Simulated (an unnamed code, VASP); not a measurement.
## One calculation of Hf2N, two programs

File INCAR:

```
SYSTEM = Hf2N
ALGO = Normal
EDIFF = 1E-6
ENCUT = 520
GGA = PS
ISIF = 2
ISMEAR = 0
LASPH = .TRUE.
LCHARG = .TRUE.
LELF = .TRUE.
LREAL = .FALSE.
LVHAR = .TRUE.
LWAVE = .FALSE.
NBANDS = 34
NELM = 100
PREC = Accurate
SIGMA = 0.1
```

KPOINTS

```
k-points
0
G
  2 2 4
  0 0 0
```

Contents of POSCAR:

```
Hf2N
1.0
    5.3693977654      0.0676091837     -0.0100803791
    0.0676091837      5.3410076941     -0.0219378807
   -0.0061511044     -0.0133866191      3.2797232594
Hf N
4 2
Direct
    0.3051421287      0.3155232424      0.0022894410
    0.7149827838      0.7047324257     -0.0067798012
    0.7914297399      0.2086445349      0.4845145773
    0.2056250317      0.8024808480      0.5019572923
    0.0025836130      0.0049123148     -0.0173675411
    0.5018637063      0.5025965176      0.5211968231
```

Input for the unnamed code:

```yaml
crystal:
  lattice:
    - [5.3693977654, 0.0676091837, -0.0100803791]
    - [0.0676091837, 5.3410076941, -0.0219378807]
    - [-0.0061511044, -0.0133866191, 3.2797232594]
  atoms:
    - { symbol: Hf, position: [0.3051421287, 0.3155232424, 0.002289441] }
    - { symbol: Hf, position: [0.7149827838, 0.7047324257, -0.0067798012] }
    - { symbol: Hf, position: [0.7914297399, 0.2086445349, 0.4845145773] }
    - { symbol: Hf, position: [0.2056250317, 0.802480848, 0.5019572923] }
    - { symbol: "N", position: [0.002583613, 0.0049123148, -0.0173675411] }
    - { symbol: "N", position: [0.5018637063, 0.5025965176, 0.5211968231] }
basis:
  ecutwfc: 420
kpoints:
  mp_grid: { grid: [2, 2, 4] }
hamiltonian:
  xc: pbesol
scf:
  occupations: { method: gaussian, width: 0.1 }
output:
  forces: true
  stress: true
  eigenvalues: true
```

Change from the starting cell: kmesh displaced: [2, 2, 4] Gamma-centred.

Alike in both runs: task single point; functional PBEsol; k mesh 2 × 2 × 4; occupations gaussian, width 0.1 eV; no spin polarisation.

|  | VASP | unnamed code |
| --- | --- | --- |
| version | VASP 6.6.1 | unnamed code |
| potentials or method | VASP PAW PBE potentials, release 64 (Hf_pv, N) | scalar-relativistic, plane waves, PAW |
| plane-wave cutoff (eV) | 520 | 420 |
| valence electrons in the cell | 50 | 114 |

```tsv
	VASP	unnamed code	unnamed code less VASP
gap on the k mesh at the Fermi level (eV)	none	none	-
pressure (GPa)	-7.4	-6.4	+0.99
largest component of the traceless stress (GPa)	2.95	2.94	-0.008
rms of the force components (eV/Å)	0.528	0.537	+0.0095
```

Atom by atom the forces differ by 0.012 eV/Å (rms over components). A gap of «none» marks a metal or a gap that the smearing closes. The two sets of potentials don't hold the same shells in valence.

Caveats: the k mesh is coarse (spacing up to 0.59 Å⁻¹), so the values aren't converged; the PAW data sets were made with another functional, which shifts forces and pressure a little (VASP). Spin-orbit coupling is left out, which matters for the levels of Hf.

Time and hardware:

- unnamed code: 8 s of wall time on 1 thread of an Arm Neoverse V1, started by `dft run input.yaml --threads 1 --pin off --max-ram 2560MiB --backend cpu --events-out ev --progress --plain --runs-dir out`.

Each run was timed once on a shared host, so it is rough. A time includes anything else that the run computed. The unnamed code was a development build.
